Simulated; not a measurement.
**NbAs2: how the energy converges with the cutoff**

NbAs2, C2/m, a = 9.368 Å, b = 3.396 Å, c = 7.799 Å, β = 119.4°. The structure is a COD entry; whether it is the stable form wasn't checked. The program: PBE, PAW, cutoff varied, Γ-centred 12×12×6 mesh on 6 atoms, Gaussian smearing 0.10 eV; no spin polarisation. Single points at one geometry, the cutoff alone changed; ΔE is the energy at zero smearing over the run at 850 eV (runs within 0.3 meV/atom of it are left out). The runs up to 380 eV lie under the cutoff recommended for these PAW datasets.

| cutoff (eV) | ΔE (meV/atom) |
| --- | --- |
| 150 | 19065.28 |
| 200 | 3885.75 |
| 250 | 581.94 |
| 300 | ? |
| 350 | 4.14 |
| 380 | 1.54 |
| 420 | 0.79 |
| 460 | 0.43 |

Problem. Assume ΔE falls exponentially with the cutoff, fit y = ln ΔE against x, the cutoff in eV, to the other rows, and predict the missing value.

Solution. y = 9.856, 8.265, 6.366, 1.421, 0.432, -0.236, -0.844. Means x = 315.7, y = 3.6086; Σ(Δx)² = 82171, ΣΔxΔy = -3078; the slope is their ratio. y = 15.43 − 0.03746 x, a factor of ten per 61 eV. At 300 eV this gives ΔE = 66.15 meV/atom. The run gave 52.99, a ratio of 1.25. Between neighbouring rows the decay runs from a factor of ten per 45 eV to one per 151 eV, so one exponential is only a rough guide. The fast fall gives way to a slow tail.

Run times: 12 of the runs behind this (PBE single point; inputs of 6 atoms) took 23 s to 4.7 min of wall time each (median 86 s), on one thread of AMD EPYC 9R45 (Zen 5) or Intel Xeon at 2.7 GHz. Launch command: `dft run input.yaml --threads 1 --pin off --max-ram 2560MiB --backend cpu --events-out ev --progress --plain --runs-dir out`. The hosts were shared, and the program was a development build.
